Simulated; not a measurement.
# LaP under changes of volume

One of the cells (27.339 Å³/atom); the others are scaled copies at fixed shape and fractional positions:

```
La P
1.0
     0.00000    3.01250    3.01250
     3.01250    0.00000    3.01250
     3.01250    3.01250    0.00000
La P
1 1
Direct
  0.00000 0.00000 0.00000
  0.50000 0.50000 0.50000
```

| Property | Result |
| --- | --- |
| Program | unnamed code |
| Functional | PBE |
| Potentials or basis | all-electron LAPW, scalar-relativistic |
| Cutoff | 164 eV (chosen from the basis error) |
| Basis error allowed | 0.0005 eV/atom |
| k mesh | 8 × 8 × 8 |
| Occupations | fermi-dirac, width 0.05 eV |
| Spin | no spin polarisation |

```csv
volume (Å³/atom),energy over the lowest point (meV/atom),pressure (GPa)
25.699,38.13,6.3
26.245,19.75,4.4
26.792,7.61,2.7
27.339,1.19,1.1
27.886,0.00,-0.4
28.432,3.56,-1.7
28.979,?,?
```

Q: What does the run at 28.979 Å³/atom give?

A: Energy over the lowest point 11.42 meV/atom; pressure -2.9 GPa.

Worked out: A Birch-Murnaghan fit of order 3 (a polynomial in V^(-2/3)) to the other rows has its minimum at 27.74 Å³/atom with B0 = V·E''(V) = 72 GPa and B' = 3.6. It gives 11.48 meV/atom at 28.979 Å³/atom, against the run's 11.42, and -dE/dV = -2.9 GPa, against -2.9.

Energies are extrapolated to zero smearing.

Time and hardware: 7 timed runs behind this (PBE single point; inputs of 2 atoms) took 3.7 to 4 s of wall time each (median 3.9 s), on 2 threads of Arm Neoverse V1. Launch command: `dft run input.yaml --threads 2 --pin off --max-ram 6144MiB --backend cpu --events-out ev --progress --plain --runs-dir out`. The hosts were shared, so the times are rough. The program was a development build.
